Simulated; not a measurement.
Runs of the program on Nb3Au. It takes space group Cmmm (No. 65, orthorhombic). Conventional cell: a = 3.478 Å, b = 4.412 Å, c = 9.352 Å, α = 90.00°, β = 90.00°, γ = 90.00°. Around Au (site symmetry mmm) lie 4 Au at 2.81 Å and 8 Nb at 2.90 to 3.20 Å. Around Nb (site symmetry mm2) lie 8 Nb at 2.81 to 3.23 Å and 4 Au at 2.90 to 3.20 Å. Nb (site symmetry mmm) is surrounded by 12 Nb at 2.81 to 3.23 Å. The cell comes from a database or a generator and needn't be the stable form of this composition.

| task | level | cutoff (eV) | basis error allowed | pressure (GPa) | largest force (eV/Å) |
| --- | --- | --- | --- | --- | --- |
| band structure | LDA | 245 | 0.002 eV/atom | -10.7 | (a) |
| band structure | r2SCAN | 245 | 0.002 eV/atom | -2.1 | 0.07 |
| single point | PBEsol | 264 | 0.001 eV/atom | -6.7 | 0.07 |
| band structure | PBEsol | 245 | 0.002 eV/atom | -6.7 | 0.07 |

Alike in all rows: potentials or basis all-electron LAPW, scalar-relativistic; no spin polarisation; cell as given; k mesh 10 × 10 × 3; smearing fermi-dirac 0.05 eV.

**Question.** Fill in the values left out.

**Answer.** (a) 0.05.

Not every run made on this cell is shown here.

Wall time of the runs with 4 atoms in the input: LDA band structure, 35 s; PBEsol band structure, 36 s; r2SCAN band structure, 40 s; PBEsol single point, 57 s. They ran on 2 threads of Arm Neoverse V2 or Intel Xeon 6975P-C (Granite Rapids). Each time covers all that its run computed. The hosts were shared, and the program was a development build.
